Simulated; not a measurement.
# LiHg (Pm-3m): notebook

Aim: see how the results for LiHg move with the level of theory and the settings. Levels: PBEsol, RPBE. Tasks: relaxation of cell and atoms.

Everything below comes from runs of the program. Logs are shortened: lines on timing, memory, paths and dates and some standing lists are left out, and cuts for length are marked.

**1. Starting point**

It takes space group Pm-3m (No. 221, cubic). The conventional cell has a = 3.287 Å, b = 3.287 Å, c = 3.287 Å, α = 90.00°, β = 90.00°, γ = 90.00°. Hg (site symmetry m-3m) has 8 Li at 2.85 Å as nearest neighbours. Li (site symmetry m-3m) is surrounded by 8 Hg at 2.85 Å.

**2. Relaxation of cell and atoms, PBEsol**

File input.yaml:

```yaml
crystal:
  lattice:
    - [3.287, 0.0, 0.0]
    - [0.0, 3.287, 0.0]
    - [0.0, 0.0, 3.287]
  atoms:
    - { symbol: Hg, position: [0.5, 0.5, 0.5] }
    - { symbol: Li, position: [0.0, 0.0, 0.0] }
kpoints:
  mp_grid: { grid: [8, 8, 8] }
scf:
  occupations: { method: fermi_dirac, width: 0.05 }
hamiltonian:
  xc: pbesol
  pseudopotentials: { kind: all_electron, lapw: { basis_error: 0.001 } }
output:
  forces: true
  stress: true
relax:
  f_tol: 0.01
  max_steps: 60
  cell: {}
```

Potentials or basis: all-electron LAPW, scalar-relativistic.

Launch:

```bash
dft run input.yaml --threads 1 --pin off --max-ram 3072MiB --backend cpu --events-out ev --progress --plain --runs-dir out
```

Standard output:

```text
Warning: RAYON_NUM_THREADS=1 ignored (pool sized by the plan → 1); use --threads N
The last accepted step is kept in <dir> (removed where the run ends without a failure and the disk answers)
LAPW: plane waves up to 7.185 Å⁻¹, error target 1.0e-3 eV per atom; small_component_spin mean_spin; Li in spheres of 1.167 Å, 3 of its electrons in bands, Dirac shells []; Hg in spheres of 1.594 Å, 34 of its electrons in bands, Dirac shells [] (how accurate: hamiltonian.pseudopotentials.lapw.basis_error, Limitations)
Engine: dft, aarch64-unknown-linux-gnu
Pseudopotentials: kind: all_electron
Pseudopotential: Hg, LAPW, valence charge 34, lapw/all_electron/scalar/gaussian/Hg, Koelling and Harmon's equation, gaussian nucleus
Pseudopotential: Li, LAPW, valence charge 3, lapw/all_electron/scalar/gaussian/Li, Koelling and Harmon's equation, gaussian nucleus
Functional definition: PBEsol
  exchange = pbesol_x
  correlation = pbesol_c
Crystal: 2 atoms, lattice volume = 35.514 Å³
Basis set: ecut = 196.66657048134766 eV, 251 PW (Γ), exchange–correlation at level 2
Bands: 23, of which v1, the nominal top of the filled ones, is band 19 counted from 1 (18 counted from 0)
Symmetry: 48 space group operations
Space group: Pm-3m (ITA 221), of the structure as read, at distance tolerance 3.3e-5 Å
k-points: 35 of 512
Non-local potential: Hg, projectors of the file, none
Non-local potential: Li, projectors of the file, none
Initial density: superposition of atomic densities (chi_scale 0.1, normalization cell, long waves kept (reshape's long-wave potential 0.00 eV rms))
Initial wavefunctions: plane waves of lowest kinetic energy (no species holds an atomic orbital)
Functional: x = pbesol(κ = 0.804, μ = 0.12345679012345678), c = pbesol(β = 0.046)
iter 1 solved again at ethr=4.17e-4 eV; its pass at ethr=1.00e-1 eV (dr2=1.54e-1 eV) is discarded
SCF iter   1: F=—  HF=-533888.608957 eV  |F-HF|=—  |Δ(HF+E_count)|=         —  Δρ=1.69e-2  dr2=1.55e-1  ethr=4.17e-4  ⟨swp⟩=2.9  Hψ=5103  notcnv=0
preconditioner: auto → Kerker (q_TF=auto, 2.747 Å⁻¹)  [metal: Δε(μ)=0.115 eV  Ē_g=12.059 eV  σ=0.050 eV  W_gap=0.45  n_scr=18 (ndim 8)  ℏωp=22.5 eV  f_vac=0.000  D(μ)=1.59/eV (n_scr^D=18)]
SCF iter   2: F=—  HF=-533888.301750 eV  |F-HF|=—  |Δ(HF+E_count)|=   3.07e-1  Δρ=4.89e-3  dr2=1.72e-2  ethr=4.17e-4  ⟨swp⟩=2.8  Hψ=2479  notcnv=0
SCF iter   3: F=—  HF=-533888.272387 eV  |F-HF|=—  |Δ(HF+E_count)|=   2.94e-2  Δρ=5.44e-3  dr2=2.11e-2  ethr=4.65e-5  ⟨swp⟩=2.0  Hψ=2274  notcnv=0
SCF iter   4: F=—  HF=-533888.266262 eV  |F-HF|=—  |Δ(HF+E_count)|=         —  Δρ=3.30e-3  dr2=8.73e-3  ethr=4.65e-5  ⟨swp⟩=2.0  Hψ=2265  notcnv=0
the basis was enlarged: its passes take 19.2 KiB over the memory plan, 1 of 1 planned eigensolver slots
SCF iter   5: F=—  HF=-533888.264640 eV  |F-HF|=—  |Δ(HF+E_count)|=   1.62e-3  Δρ=1.42e-3  dr2=1.72e-3  ethr=2.36e-5  ⟨swp⟩=2.0  Hψ=2215  notcnv=0
iter 6 solved again at ethr=9.37e-8 eV; its pass at ethr=4.64e-6 eV (dr2=3.47e-5 eV) is discarded
SCF iter   6: F=—  HF=-533888.264536 eV  |F-HF|=—  |Δ(HF+E_count)|=   1.04e-4  Δρ=2.69e-4  dr2=3.46e-5  ethr=9.37e-8  ⟨swp⟩=2.0  Hψ=3905  notcnv=0
SCF iter   7: F=—  HF=-533888.264537 eV  |F-HF|=—  |Δ(HF+E_count)|=   1.54e-6  Δρ=7.62e-5  dr2=2.43e-6  ethr=9.36e-8  ⟨swp⟩=2.0  Hψ=2264  notcnv=0
SCF iter   8: F=—  HF=-533888.264538 eV  |F-HF|=—  |Δ(HF+E_count)|=   3.80e-7  Δρ=1.88e-5  dr2=1.44e-7  ethr=6.56e-9  ⟨swp⟩=2.2  Hψ=2271  notcnv=0
SCF iter   9: F=-533888.264538 eV  HF=-533888.264538 eV  |F-HF|=9.31e-10  |Δ(HF+E_count)|=   2.49e-8  Δρ=4.35e-6  dr2=6.76e-9  ethr=3.89e-10  ⟨swp⟩=2.1  Hψ=2268  notcnv=0
SCF 1 converged in 9 iterations: F = -533888.264538 eV  dr2 = 6.76e-9
relax step   1: F+E_penalty+E_count = -533888.26453781 eV  Δ(F+E_penalty+E_count) = +0.000e0 eV  max|allowed force component| = 5.481e-30 eV/Å  Δτ_max = 0.0000 Å  P = -0.655 GPa  Ω = 35.514 Å³  (9 SCF iters, accepted)
Crystal: 2 atoms, lattice volume = 34.678 Å³
Basis set: ecut = 199.81569289763232 eV, 251 PW (Γ), exchange–correlation at level 2
Initial density: handed on by an earlier stage of this run
Initial wavefunctions: those handed on with the density
iter 1 solved again at ethr=5.20e-7 eV; its pass at ethr=1.00e-1 eV (dr2=1.92e-4 eV) is discarded
SCF iter   1: F=—  HF=-533888.266168 eV  |F-HF|=—  |Δ(HF+E_count)|=         —  Δρ=5.36e-4  dr2=1.78e-4  ethr=5.20e-7  ⟨swp⟩=4.3  Hψ=4192  notcnv=0
preconditioner: auto → Kerker (q_TF=auto, 2.758 Å⁻¹)  [metal: Δε(μ)=0.060 eV  Ē_g=13.061 eV  σ=0.050 eV  W_gap=0.27  n_scr=18 (ndim 8)  ℏωp=22.7 eV  f_vac=0.000  D(μ)=1.59/eV (n_scr^D=18)]
SCF iter   2: F=—  HF=-533888.266070 eV  |F-HF|=—  |Δ(HF+E_count)|=   9.81e-5  Δρ=3.11e-4  dr2=7.02e-5  ethr=4.81e-7  ⟨swp⟩=2.0  Hψ=2261  notcnv=0
SCF iter   3: F=—  HF=-533888.266060 eV  |F-HF|=—  |Δ(HF+E_count)|=   9.71e-6  Δρ=2.43e-4  dr2=4.54e-5  ethr=1.90e-7  ⟨swp⟩=2.0  Hψ=2261  notcnv=0
SCF iter   4: F=—  HF=-533888.266048 eV  |F-HF|=—  |Δ(HF+E_count)|=   1.23e-5  Δρ=1.23e-4  dr2=1.27e-5  ethr=1.23e-7  ⟨swp⟩=2.0  Hψ=2261  notcnv=0
iter 5 solved again at ethr=1.88e-9 eV; its pass at ethr=3.42e-8 eV (dr2=6.97e-7 eV) is discarded
SCF iter   5: F=—  HF=-533888.266047 eV  |F-HF|=—  |Δ(HF+E_count)|=   8.54e-7  Δρ=3.41e-5  dr2=6.96e-7  ethr=1.88e-9  ⟨swp⟩=2.0  Hψ=3892  notcnv=0
SCF iter   6: F=-533888.266046 eV  HF=-533888.266046 eV  |F-HF|=1.36e-8  |Δ(HF+E_count)|=   3.70e-7  Δρ=1.30e-5  dr2=4.52e-8  ethr=1.88e-9  ⟨swp⟩=2.0  Hψ=2261  notcnv=0
SCF 2 converged in 6 iterations: F = -533888.266046 eV  dr2 = 4.52e-8
relax step   2: F+E_penalty+E_count = -533888.26604648 eV  Δ(F+E_penalty+E_count) = -1.509e-3 eV  max|allowed force component| = 4.237e-32 eV/Å  Δτ_max = 0.0000 Å  P = +0.100 GPa  Ω = 34.678 Å³  (6 SCF iters, accepted)
Crystal: 2 atoms, lattice volume = 34.786 Å³
Basis set: ecut = 199.3995119946639 eV, 251 PW (Γ), exchange–correlation at level 2
iter 1 solved again at ethr=1.33e-8 eV; its pass at ethr=1.00e-1 eV (dr2=4.91e-6 eV) is discarded
SCF iter   1: F=—  HF=-533888.266079 eV  |F-HF|=—  |Δ(HF+E_count)|=         —  Δρ=7.05e-5  dr2=2.89e-6  ethr=1.33e-8  ⟨swp⟩=5.1  Hψ=4121  notcnv=0
preconditioner: auto → Kerker (q_TF=auto, 2.756 Å⁻¹)  [metal: Δε(μ)=0.023 eV  Ē_g=13.031 eV  σ=0.050 eV  W_gap=0.11  n_scr=18 (ndim 8)  ℏωp=22.7 eV  f_vac=0.000  D(μ)=1.60/eV (n_scr^D=18)]
SCF iter   2: F=—  HF=-533888.266078 eV  |F-HF|=—  |Δ(HF+E_count)|=   1.13e-6  Δρ=4.16e-5  dr2=1.17e-6  ethr=7.80e-9  ⟨swp⟩=2.0  Hψ=2261  notcnv=0
SCF iter   3: F=—  HF=-533888.266078 eV  |F-HF|=—  |Δ(HF+E_count)|=   1.27e-7  Δρ=3.14e-5  dr2=7.28e-7  ethr=3.17e-9  ⟨swp⟩=2.0  Hψ=2261  notcnv=0
SCF iter   4: F=—  HF=-533888.266078 eV  |F-HF|=—  |Δ(HF+E_count)|=   1.81e-7  Δρ=1.55e-5  dr2=1.97e-7  ethr=1.97e-9  ⟨swp⟩=2.0  Hψ=2261  notcnv=0
iter 5 solved again at ethr=2.97e-11 eV; its pass at ethr=5.32e-10 eV (dr2=1.10e-8 eV) is discarded
SCF iter   5: F=-533888.266078 eV  HF=-533888.266078 eV  |F-HF|=1.11e-8  |Δ(HF+E_count)|=   1.30e-8  Δρ=4.40e-6  dr2=1.10e-8  ethr=2.97e-11  ⟨swp⟩=2.0  Hψ=3892  notcnv=0
SCF 3 converged in 5 iterations: F = -533888.266078 eV  dr2 = 1.10e-8
relax step   3: F+E_penalty+E_count = -533888.26607785 eV  Δ(F+E_penalty+E_count) = -3.137e-5 eV  max|allowed force component| = 6.368e-32 eV/Å  Δτ_max = 0.0000 Å  P = -0.007 GPa  Ω = 34.786 Å³  (5 SCF iters, accepted)
iter 1 solved again at ethr=1.48e-11 eV; its pass at ethr=1.00e-1 eV (dr2=5.46e-9 eV) is discarded
SCF iter   1: F=—  HF=-533888.266077 eV  |F-HF|=—  |Δ(HF+E_count)|=         —  Δρ=2.91e-6  dr2=4.57e-9  ethr=1.48e-11  ⟨swp⟩=6.4  Hψ=4967  notcnv=0  reapply=6
preconditioner: auto → Kerker (q_TF=auto, 2.756 Å⁻¹)  [metal: Δε(μ)=0.023 eV  Ē_g=13.029 eV  σ=0.050 eV  W_gap=0.11  n_scr=18 (ndim 8)  ℏωp=22.7 eV  f_vac=0.000  D(μ)=1.60/eV (n_scr^D=18)]
SCF iter   2: F=-533888.266078 eV  HF=-533888.266078 eV  |F-HF|=0.00e0  |Δ(HF+E_count)|=   2.64e-7  Δρ=2.31e-6  dr2=3.48e-9  ethr=1.23e-11  ⟨swp⟩=3.0  Hψ=2352  notcnv=0
SCF 4 converged in 2 iterations: F = -533888.266078 eV  dr2 = 3.48e-9
relax step   4: F+E_penalty+E_count = -533888.26607765 eV  Δ(F+E_penalty+E_count) = +1.932e-7 eV  max|allowed force component| = 9.347e-32 eV/Å  Δτ_max = 0.0000 Å  P = -0.007 GPa  Ω = 34.786 Å³  stress off target by 7.15e-3 GPa  SCF on the basis re-selected at this cell (its energy is not comparable with the rows above)  (2 SCF iters)
basis re-selected at this cell: Δ(F+E_penalty+E_count) = +1.932e-7 eV, ΔP = +0.000 GPa vs the last step (what re-selecting the basis moved, after the strain that the cell walked since its last selection, with what the two solves' SCF thresholds leave and, on support functions, any second-order correction that the steps lacked; it is no measure of the basis error at this ecutwfc). This SCF's stress stands 7.15e-3 GPa from its target on what of the cell is left free (relax.cell.stress_tol is 5.00e-2 GPa) and its largest allowed force component is 9.35e-32 eV/Å (relax.f_tol is 1.00e-2 eV/Å): within both
SCF converged after 2 iterations
Free energy (F): -533888.266078 eV
Harris-Foulkes:  -533888.266078 eV  (|F-HF|=0.00e0)
Internal energy: -533888.254377 eV  (E = F + TS)
E sigma→0 (E₀):  -533888.260227 eV
Entropy (-TS):   -0.011701 eV (-5.851 meV/atom)
Fermi energy:    13.335301 eV
--- Per-component energies (eV) ---
  E_band       = -1596.939481
  E_kinetic    = 610708.846861
  E_xc         = -10038.565717
  E_electrostatic = -1134558.535520  (all electrons and nuclei)
  E_smearing   = -0.011701  (= −TS)
  E_closure    = 0.000000  (closes the sum)
  E_atoms      = -533884.892212  (free atoms, spherical and without spin; not in F)
  Σ components = -533888.266078   (vs F -533888.266078, Δ=0.00e0)
  Basis errors (estimates in eV, not in F): energy 1.8e-4 per atom: plane waves 1.4e-4 (7.3e-5 summed), levels above the bands 1.4e-49, relativity 8.7e-9, radial functions 3.9e-5, core shells 1.7e-7; eigenvalues (radial functions only) 3.3e-6; not estimated: angular momenta, meshes, grids; target (lapw.basis_error) 1.0e-3; muffin-tin radii Li 1.159 Å, Hg 1.583 Å
--- Forces (eV/Å), atoms counted from 1 ---
  atom   1  Hg    -0.00000000     0.00000000     0.00000000
  atom   2  Li     0.00000000    -0.00000000    -0.00000000
  max |Σ_I F_I| component: 1.75e-31 eV/Å
--- Stress (GPa, compression-positive) ---
       -0.007145      -0.000000      -0.000000
       -0.000000      -0.007145      -0.000000
       -0.000000      -0.000000      -0.007145
  P = ⅓ Tr σ = -0.0071 GPa (-0.071 kbar)
--- Relaxed structure (3 steps of the walk, 3 accepted, 1 SCFs on fresh bases) ---
  F+E_penalty+E_count = -533888.26607765 eV   max|allowed force component| = 9.347e-32 eV/Å   (the final SCF, on the basis selected at the relaxed cell)
  cell:  # Å, volume = 34.7863 Å³
    - [3.2643967048117597, -1.9901276092001435e-33, 1.9259299443872356e-34]
    - [-1.861732279574328e-33, 3.2643967048117597, 0.0]
    - [1.9259299443872356e-34, 0.0, 3.2643967048117597]
  atoms:
    - { symbol: Hg, position: [0.5, 0.5, 0.5] }
    - { symbol: Li, position: [-6.4451564917127015e-34, 9.765388623807318e-35, 9.765388623807318e-35] }
```

Wall time 13 s (1 thread of Arm Neoverse V2, shared host); peak memory 0.27 GiB.

Results:

```yaml
Free_energy: -533888.2661 eV
Relaxed_volume: 17.39 Å³/atom
Relaxed_cell: a = 3.264 Å, b = 3.264 Å, c = 3.264 Å, α = 90.00°, β = 90.00°, γ = 90.00°
Space_group_after_relaxing_to_0.05_Å: Pm-3m (No. 221)
Energy_gained_by_relaxing: 0.8 meV/atom
Ionic_steps: 4
Pressure_after_relaxing: 0.0 GPa
```

The path:
```
step  energy change (eV)  largest force (eV/Å)  volume (Å³)
   1              0.0000                0.0000        35.51
   2             -0.0015                0.0000        34.68
   3             -0.0015                0.0000        34.79
   4             -0.0015                0.0000        34.79
```

Final structure:
```
Hg Li
1.0
     3.26440    0.00000    0.00000
     0.00000    3.26440    0.00000
     0.00000    0.00000    3.26440
Hg Li
1 1
Direct
  0.50000 0.50000 0.50000
  0.00000 0.00000 0.00000
```

The run has no spin-orbit coupling, so splittings on Hg are missing.

**3. Relaxation of cell and atoms, RPBE**

Changes to input.yaml since step 2:

```diff
@@ -13,3 +13,3 @@
 hamiltonian:
-  xc: pbesol
+  xc: rpbe
   pseudopotentials: { kind: all_electron, lapw: { basis_error: 0.001 } }
```

Potentials or basis: all-electron LAPW, scalar-relativistic.

Launch:

```bash
dft run input.yaml --threads 1 --pin off --max-ram 3072MiB --backend cpu --events-out ev --progress --plain --runs-dir out
```

Run time: 16 s. Hardware: 1 thread of Arm Neoverse V2, shared host; peak memory 0.28 GiB.

Results (log left out):

```
Free energy                            : -534050.5958 eV
Relaxed volume                         : 20.03 Å³/atom
Relaxed cell                           : a = 3.422 Å, b = 3.422 Å, c = 3.422 Å, α = 90.00°, β = 90.00°, γ = 90.00°
Space group after relaxing (to 0.05 Å) : Pm-3m (No. 221)
Energy gained by relaxing              : 26.3 meV/atom
Ionic steps                            : 5
Pressure after relaxing                : 0.0 GPa
```

Step by step:
| step | energy change (eV) | largest force (eV/Å) | volume (Å³) |
| --- | --- | --- | --- |
| 1 | 0.0000 | 0.0000 | 35.51 |
| 2 | -0.0508 | 0.0000 | 41.00 |
| 3 | -0.0525 | 0.0000 | 40.24 |
| 4 | -0.0526 | 0.0000 | 40.07 |
| 5 | -0.0526 | 0.0000 | 40.07 |

Final structure:
```
CELL_PARAMETERS angstrom
3.42188 0.00000 0.00000
0.00000 3.42188 0.00000
0.00000 0.00000 3.42188
ATOMIC_POSITIONS crystal
Hg 0.50000 0.50000 0.50000
Li 0.00000 0.00000 0.00000
```

Spin-orbit coupling is left out, which matters for the levels of Hg. RPBE and its kin give volumes clearly too large for solids.
